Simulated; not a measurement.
## What moves the pressure of CdAg?

```
CELL_PARAMETERS angstrom
3.35272 0.00000 0.00000
0.00000 3.35272 0.00000
0.00000 0.00000 3.35272
ATOMIC_POSITIONS crystal
Cd 0.50000 0.50000 0.50000
Ag 0.00000 0.00000 0.00000
```

Atoms are numbered in the order listed.

The cell is the one relaxed in the Materials Project (mp-2642), not relaxed further here; entries there can be hypothetical.

Level of theory: DFT, r2SCAN, all-electron LAPW, scalar-relativistic.

Settings: a Γ-centred 11×11×11 k mesh, Fermi–Dirac smearing of 0.05 eV, basis error target 1 meV/atom, no spin polarisation.

In this reference run the pressure is -0.7 GPa (positive in compression). Each change below is made alone, on the same k mesh, with fractional coordinates held unless an atom is moved; x, y and z are the Cartesian axes.

**Question.** One change shifts the pressure by 0.0 GPa. Which?
A. functional lda
B. volume scaled by 0.98
C. xy engineering shear strain of +1.5 %
D. functional pbe
E. no relativity
F. atom 2 (Ag) moved by (0.2000, 0.0000, 0.0000) Å

**Answer.** C. The others give: volume scaled by 0.98, +1.8 GPa; functional pbe, +3.0 GPa; functional lda, -6.7 GPa; atom 2 (Ag) moved by (0.2000, 0.0000, 0.0000) Å, +1.4 GPa; no relativity, +5.6 GPa.

Timing: 7 timed runs behind this (inputs of 2 atoms) took 21 to 38 s of wall time each (median 32 s), on one thread of Arm Neoverse N1 or Arm Neoverse V1 (where recorded). Launch command: `dft run input.yaml --threads 1 --pin off --max-ram 2048MiB --backend cpu --events-out ev --progress --plain --runs-dir out`. Some hosts were shared, so the times are rough. The program was a development build.
